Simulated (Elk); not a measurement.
# Cu: near-edge spectrum at the Cu L3 edge

```xyz
1
Lattice="-1.4428 1.4428 1.3761 1.4428 -1.4428 1.3761 1.4428 1.4428 -1.3761" Properties=species:S:1:pos:R:3 pbc="T T T"
Cu    0.0000    0.0000    0.0000
```

The cell is the one relaxed in the Materials Project (mp-998890), not relaxed further here; entries there can be hypothetical.

Level of theory: DFT, PBE, all-electron APW+lo, Dirac cores, scalar-relativistic bands with second-variational spin-orbit coupling (Elk 11.2.3 with local patches).

The runs use a Γ-centred 14×14×14 k mesh, Fermi–Dirac smearing of 0.272 eV, R·Kmax = 8 on the mean sphere radius, lmax = 10, no spin polarisation; no run of a second program bears this one out, and levels, gaps and moments can depend on Elk's basis and start; second-variational spin–orbit splittings of p shells run somewhat low.

The Cu 2p shell is put among the bands by a local orbital, and Im ε is summed over dipole transitions between independent particles: no core hole and no many-body shifts, Lorentzian width 0.27 eV, then smoothed by a Gaussian of σ = 0.45 eV. The mean is that of the xx, yy and zz components. Energies count from the threshold (the core level to the lowest empty state), 908 eV on the Kohn–Sham scale; measured edges lie higher. Transitions from the deeper spin–orbit partner start 20.2 eV higher and lie outside the range shown. Heights depend on the basis, and the smearing of the occupations adds weight just under the threshold. Peak positions grow less certain, by 1 to 2 eV, past some 12 eV over an onset, and fine ripples come from the finite k mesh.

Intensity scaled to 100 at the maximum of the mean:

| E − threshold (eV) | mean | E ∥ x | E ∥ y | E ∥ z |
| --- | --- | --- | --- | --- |
| -1.4 | 15 | 14 | 14 | 15 |
| -0.4 | 52 | 52 | 52 | 53 |
| 0.6 | 89 | 88 | 88 | 91 |
| 1.6 | 93 | 92 | 92 | 95 |
| 2.6 | 64 | 64 | 64 | 65 |
| 3.6 | 57 | 57 | 57 | 57 |
| 4.6 | 75 | 76 | 76 | 72 |
| 5.6 | 100 | 100 | 100 | 100 |
| 6.6 | 87 | 87 | 87 | 88 |
| 7.6 | 77 | 77 | 77 | 77 |
| 8.6 | 73 | 73 | 73 | 72 |
| 9.5 | 68 | 67 | 67 | 68 |
| 10.5 | 62 | 62 | 62 | 62 |
| 11.5 | 61 | 61 | 61 | 61 |
| 12.5 | 57 | 57 | 57 | 57 |
| 13.5 | 57 | 57 | 57 | 55 |
| 14.5 | 69 | 70 | 70 | 67 |
| 15.5 | 69 | 68 | 68 | 69 |
| 16.5 | 67 | 66 | 66 | 69 |
| 17.5 | 67 | 66 | 66 | 69 |

Q: List the distinct peaks of the mean spectrum (prominence of 5 units or more within this range), on the full energy grid.

A: 1.4 eV (95), 5.6 eV (100).

Timing: the Elk run behind this took 6.8 min on one thread (processor not recorded).
